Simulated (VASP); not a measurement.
The system is Te2Au.

```
Te Au
1.0
     3.59735   -2.20730    0.00000
     3.59735    2.20730    0.00000
    -0.00336    0.00000    5.07030
Te Au
2 1
Direct
  0.68935 0.68935 0.28833
  0.31065 0.31065 0.71167
  0.00000 0.00000 0.00000
```

* Program: VASP 6.6.1
* Task: relaxation of cell and atoms
* Functional: PBEsol
* Potentials or basis: VASP PAW PBE potentials, release 64 (Te, Au)
* Cutoff: 520 eV
* k mesh: 8 × 8 × 6
* Occupations: gaussian, width 0.02 eV
* Spin: no spin polarisation

At the start: pressure -2.5 GPa; volume 26.84 Å³/atom.

Q: Where does the relaxation end?

A: Over 32 steps the energy falls by 28.0 meV/atom and the volume is 25.40 Å³/atom (-5.4 %); space group C2/m (No. 12, to 0.05 Å).

Step by step:
```
step  energy change (eV)  largest force (eV/Å)  pressure (GPa)  volume (Å³)
   1              0.0000                0.1384           -2.54        80.52
   2             -0.0476                0.2675            1.75        75.64
   3             -0.0512                0.2490            0.74        76.59
   4             -0.0609                0.1131           -0.13        77.01
   5             -0.0609                0.1139           -0.12        77.00
   6             -0.0667                0.1181           -0.06        76.92
   7             -0.0754                0.1678            0.06        76.65
   8             -0.0754                0.1662            0.11        76.59
   9             -0.0776                0.0734           -0.40        76.79
  10             -0.0776                0.0754           -0.38        76.78
  11             -0.0815                0.0376            0.37        75.90
  12             -0.0816                0.0342            0.44        75.83
  13             -0.0829                0.0831           -0.32        76.34
  14             -0.0833                0.0561           -0.08        76.18
  15             -0.0838                0.0262            0.08        76.06
  16             -0.0838                0.0192            0.13        76.03
  17             -0.0839                0.0159           -0.14        76.29
  18             -0.0840                0.0158           -0.04        76.19
  19             -0.0840                0.0100            0.04        76.13
  20             -0.0840                0.0100            0.03        76.14
  21             -0.0840                0.0088           -0.01        76.19
  22             -0.0840                0.0086           -0.03        76.21
  23             -0.0840                0.0086           -0.03        76.20
  24             -0.0840                0.0080            0.02        76.18
  25             -0.0840                0.0080            0.02        76.18
  26             -0.0840                0.0025           -0.01        76.20
  27             -0.0840                0.0009           -0.02        76.21
  28             -0.0840                0.0008           -0.02        76.21
  29             -0.0840                0.0025            0.03        76.16
  30             -0.0840                0.0013            0.01        76.19
  31             -0.0840                0.0012            0.00        76.19
  32             -0.0840                0.0011            0.00        76.19
```

Final structure:
```xyz
3
Lattice="3.5900 -2.0789 0.0052 3.5900 2.0789 0.0052 0.0049 0.0000 5.1043" Properties=species:S:1:pos:R:3 pbc="T T T"
Te    4.8475    0.0000    1.4854
Te    2.3374    0.0000    3.6293
Au    0.0000    0.0000    0.0000
```

Caveat: the PAW data sets were made with another functional, which shifts forces and pressure a little.

Time and hardware: the PBEsol cell relaxation behind this (3 atoms in its input) needed 19 min (wall time) on one MPI rank of Intel Xeon Platinum 8375C (Ice Lake). Launch command: `mpirun -np 1 vasp_std > vasp.out`. The host was shared with other jobs.
